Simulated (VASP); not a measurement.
Wanted: the native input for a VASP 6.6.1 run.

| Property | Result |
| --- | --- |
| Task | single point |
| Functional | PBEsol |
| Potentials or basis | VASP PAW PBE potentials, release 64 (Ti_pv, O) |
| Cutoff | 520 eV |
| k mesh | 10 × 10 × 8 |
| Occupations | gaussian, width 0.05 eV |
| Spin | no spin polarisation |
| Further INCAR settings | ALGO = Normal; EDIFF = 1e-06; NBANDS = 15 |

The structure of TiO lies in POSCAR:

```
TiO
3.031
    1.000000000000      0.000000000000      0.000000000000
   -0.500000000000      0.866025403794      0.000000000000
    0.000000000000      0.000000000000      1.068195315078
Ti O
1 1
Direct
    0.6666666667      0.3333333333      0.0000000000
    0.0000000000      0.0000000000      0.5000000000
```

These files were run (other wordings do the same):

INCAR

```
PREC     = Accurate       # precision mode
ENCUT    = 520            # plane-wave cutoff, eV
EDIFF    = 1E-6           # SCF threshold, eV
ISMEAR   = 0              # smearing method
SIGMA    = 0.05           # smearing width, eV
LREAL    = F              # projectors in reciprocal space
LASPH    = T              # aspherical terms in the spheres
NELM     = 60             # most SCF steps
ALGO     = Normal         # electronic algorithm
ISIF     = 2              # what is computed and relaxed
LWAVE    = F              # write WAVECAR
LCHARG   = F              # write CHGCAR
GGA      = PS             # functional
NBANDS   = 15             # bands
```

KPOINTS

```
Automatic mesh
0
Gamma
  10 10 8
```

Potentials or basis: VASP PAW PBE potentials, release 64 (Ti_pv, O).

Run with:

```sh
$ cat potpaw_PBE.64/Ti_pv/POTCAR potpaw_PBE.64/O/POTCAR > POTCAR
$ mpirun -np 1 vasp_std > vasp.out
```

Results of the run:

The pressure is -40.4 GPa. The band gap on the k mesh is none (metal or under the smearing width).

Caveat: the pressure on the cell as given is tens of GPa; the PAW data sets were made with another functional, which shifts forces and pressure a little; semilocal functionals often make such compounds metallic where correlation or magnetic order opens a gap, which also shifts bond lengths.

Wall time 16 s on 1 thread of Intel(R) Xeon(R) Platinum 8488C (Sapphire Rapids) (shared host), peak memory 0.15 GiB.
